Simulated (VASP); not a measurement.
# ScS (Fm-3m) in VASP: a series of runs, part 2 of 2

VASP 6.6.1. Earlier steps stand in the parts before.

## 3. Single point, BLYP+D4, collinear spin, typed start (volume scaled by 0.8)

INCAR reads:

```
SYSTEM = ScS
  PREC = Accurate
  ENCUT = 520
  EDIFF = 1E-6
  ISMEAR = -1
  SIGMA = 0.025
  LREAL = .FALSE.
  LASPH = .TRUE.
  NELM = 150
  ALGO = Normal
  ISIF = 2
  LWAVE = .FALSE.
  LCHARG = .FALSE.
  ISPIN = 2
  MAGMOM = -0.6 0
  LORBIT = 11
  LMAXMIX = 4
  GGA = B5
  ALDAX = 1.0
  AGGAX = 1.0
  AGGAC = 1.0
  ALDAC = 0.0
  IVDW = 13
  VDW_S6 = 1.0
  VDW_S8 = 2.34076671
  VDW_A1 = 0.44488865
  VDW_A2 = 4.0933009
  NBANDS = 20
```

KPOINTS reads:

```
Automatic mesh
0
G
  9 9 9
  0 0 0
```

POSCAR reads:

```
ScS
1.0
    0.0000000000      2.3978447914      2.3978447914
    2.3978447914      0.0000000000      2.3978447914
    2.3978447914      2.3978447914      0.0000000000
Sc S
1 1
Direct
    0.5000000000      0.5000000000      0.5000000000
    0.0000000000      0.0000000000      0.0000000000
```

Potentials or basis: VASP PAW PBE potentials, release 64 (Sc_sv, S).

Launch:

```
$ cat potpaw_PBE.64/Sc_sv/POTCAR potpaw_PBE.64/S/POTCAR > POTCAR
$ mpirun -np 1 vasp_std > vasp.out
```

Wall time 38 s (1 thread of Intel Xeon Platinum 8488C (Sapphire Rapids), shared host); peak memory 0.18 GiB.

The run converged. Its results:

```
Free energy                                           : -13.4798 eV
Pressure                                              : 40.1 GPa
Band gap on the k mesh                                : none (metal or under the smearing width)
Net moment                                            : 0.00 μB per cell
Valence electrons inside the program's atomic spheres : Sc 9.97; S 3.99
Dispersion energy per atom                            : -0.962 eV
```

Levels at points of the mesh, in eV from the Fermi level:
Spin up:
```
           k point  band 5  band 6  band 7  band 8  band 9  band 10  band 11  band 12  band 13  band 14
(0.00, 0.00, 0.00)  -16.52   -2.73   -2.73   -2.73   -0.54    -0.54    -0.54     0.14     0.14     5.41
```
Spin down:
```
           k point  band 6  band 7  band 8  band 9  band 10  band 11  band 12  band 13
(0.00, 0.00, 0.00)   -2.73   -2.73   -2.73   -0.54    -0.54    -0.54     0.14     0.14
```

Caveat: so large a pressure means that the cell lies far from this level's equilibrium, or that cutoff or potentials fall short; the potentials were made for another functional, which shifts forces and pressure; pairwise dispersion overbinds metals, which lowers pressure and volume.

## 4. Single point, PBE

INCAR reads:

```
ALGO     = Normal         # electronic algorithm
EDIFF    = 1E-7           # SCF threshold, eV
ENCUT    = 520            # plane-wave cutoff, eV
GGA      = PE             # functional
ISIF     = 2              # what is computed and relaxed
ISMEAR   = -1             # smearing method
LASPH    = T              # aspherical terms in the spheres
LCHARG   = T              # write CHGCAR
LELF     = T              # ELF
LREAL    = F              # projectors in reciprocal space
LVHAR    = T            
LWAVE    = F              # write WAVECAR
NBANDS   = 16             # bands
NELM     = 60             # most SCF steps
PREC     = Accurate       # precision mode
SIGMA    = 0.03           # smearing width, eV
```

KPOINTS reads:

```
k-points
0
Gamma
  5 5 5
```

POSCAR reads:

```
ScS
1.0
    0.0000000000      2.5830000000      2.5830000000
    2.5830000000      0.0000000000      2.5830000000
    2.5830000000      2.5830000000      0.0000000000
Sc S
1 1
Direct
    0.5000000000      0.5000000000      0.5000000000
    0.0000000000      0.0000000000      0.0000000000
```

Launch:

```
$ cat potpaw_PBE.64/Sc_sv/POTCAR potpaw_PBE.64/S/POTCAR > POTCAR
$ mpirun -np 1 vasp_std > vasp.out
```

Run time: 8.9 s. Hardware: 1 thread of Intel Xeon Platinum 8259CL at 2.50GHz (Skylake/Cascade Lake), shared host; peak memory 0.15 GiB.

The run converged. Its results:

```yaml
Free_energy: -14.1039 eV
Pressure: 3.5 GPa
Band_gap_on_the_k_mesh: none (metal or under the smearing width)
```

Levels at points of the mesh, in eV from the Fermi level:
| k point | band 6 | band 7 | band 8 | band 9 | band 10 | band 11 |
| --- | --- | --- | --- | --- | --- | --- |
| (0.00, 0.00, 0.00) | -3.13 | -3.13 | -3.13 | -0.46 | -0.46 | -0.46 |

Caveat: the k mesh is coarse (spacing up to 0.42 Å⁻¹), so the values aren't converged.

## 5. Single point, PBE (volume scaled by 1.06)

INCAR reads:

```
PREC = Accurate
ENCUT = 520
EDIFF = 1E-7
ISMEAR = -1
SIGMA = 0.05
LREAL = False
LASPH = True
NELM = 80
ALGO = Normal
ISIF = 2
LWAVE = False
LCHARG = False
GGA = PE
NBANDS = 16
```

KPOINTS reads:

```
regular mesh
0
Gamma
  9 9 9
```

POSCAR reads:

```
ScS
1.0
    0.0000000000      2.6336599203      2.6336599203
    2.6336599203      0.0000000000      2.6336599203
    2.6336599203      2.6336599203      0.0000000000
Sc S
1 1
Direct
    0.5000000000      0.5000000000      0.5000000000
    0.0000000000      0.0000000000      0.0000000000
```

Potentials or basis: VASP PAW PBE potentials, release 64 (Sc_sv, S).

Launch:

```
$ cat potpaw_PBE.64/Sc_sv/POTCAR potpaw_PBE.64/S/POTCAR > POTCAR
$ mpirun -np 1 vasp_std > vasp.out
```

OUTCAR:

```text
PREC = Accurate
   ENCUT = 520
   EDIFF = 1E-7
   ISMEAR = -1
   LREAL = False
   LASPH = True
   NELM = 80
   ISIF = 2
   GGA = PE

 ion  position               nearest neighbor table
   1  0.500  0.500  0.500-   2 2.63   2 2.63   2 2.63   2 2.63   2 2.63   2 2.63
   2  0.000  0.000  0.000-   1 2.63   1 2.63   1 2.63   1 2.63   1 2.63   1 2.63

  LATTYP: Found a face centered cubic cell.
 ALAT       =     5.2673198406

  Lattice vectors:

[... 642 lines left out ...]

------------------------ aborting loop because EDIFF is reached ----------------------------------------

  FORCE on cell =-STRESS in cart. coord.  units (eV):
  Direction    XX          YY          ZZ          XY          YZ          ZX
  --------------------------------------------------------------------------------------
  -------------------------------------------------------------------------------------
  Total       -0.5664733     -0.5664733     -0.5664733      0.0000000     -0.0000000      0.0000000
  in kB      -24.8416813    -24.8416813    -24.8416813      0.0000000     -0.0000000      0.0000000
  external PRESSURE =     -24.8416813 kB  Pullay stress =       0.0000000 kB

 VOLUME and BASIS-vectors are now :
 -----------------------------------------------------------------------------
  energy-cutoff  :      520.00
  volume of cell :       36.53
      direct lattice vectors                 reciprocal lattice vectors
     0.000000000  2.633659920  2.633659920    -0.189849872  0.189849872  0.189849872
     2.633659920  0.000000000  2.633659920     0.189849872 -0.189849872  0.189849872
     2.633659920  2.633659920  0.000000000     0.189849872  0.189849872 -0.189849872

 POSITION                                       TOTAL-FORCE (eV/Angst)
 -----------------------------------------------------------------------------------
      2.63366      2.63366      2.63366         0.000000      0.000000      0.000000
      0.00000      0.00000      0.00000        -0.000000     -0.000000     -0.000000
 -----------------------------------------------------------------------------------
    total drift:                                0.000000      0.000000      0.000000

  FREE ENERGIE OF THE ION-ELECTRON SYSTEM (eV)
  ---------------------------------------------------
  free  energy   TOTEN  =       -14.1167876356 eV

  energy  without entropy=      -14.1075967215  energy(sigma->0) =      -14.11219218
```

stdout:

```text
POSCAR found type information on POSCAR ScS
 POSCAR found :  2 types and       2 ions
 scaLAPACK will be used
 LDA part: xc-table for (Slater+PW92), standard interpolation
 POSCAR, INCAR and KPOINTS ok, starting setup
 FFT: planning ... GRIDC
 FFT: planning ... GRID_SOFT
 FFT: planning ... GRID
 WAVECAR not read
 entering main loop
```

Wall time 18 s (1 thread of Intel Xeon Platinum 8488C (Sapphire Rapids), shared host); peak memory 0.16 GiB.

Results:

* Free energy: -14.1168 eV
* Pressure: -2.5 GPa
* Band gap on the k mesh: none (metal or under the smearing width)

## 6. Summary

```csv
level,spin,cell,k mesh,smearing,mesh quality,gap on the mesh (eV),pressure (GPa)
PBE,off,as given,6 × 6 × 6,fermi-dirac 0.02 eV,not flagged,none,3.4
BLYP+D4,"collinear, typed start",volume scaled by 0.8,9 × 9 × 9,fermi-dirac 0.025 eV,not flagged,none,40.1
PBE,off,as given,5 × 5 × 5,fermi-dirac 0.03 eV,coarse,none,3.5
PBE,off,volume scaled by 1.06,9 × 9 × 9,fermi-dirac 0.05 eV,not flagged,none,-2.5
```

Alike in all rows: task single point; potentials or basis VASP PAW PBE potentials, release 64 (Sc_sv, S); cutoff (eV) 520.

Caveats: some runs use coarse meshes; so large a pressure means that the cell lies far from this level's equilibrium, or that cutoff or potentials fall short (some runs); the potentials were made for another functional, which shifts forces and pressure (some runs); pairwise dispersion overbinds metals, which lowers pressure and volume (some runs).

Absolute energies hang on the potentials; compare differences alone.
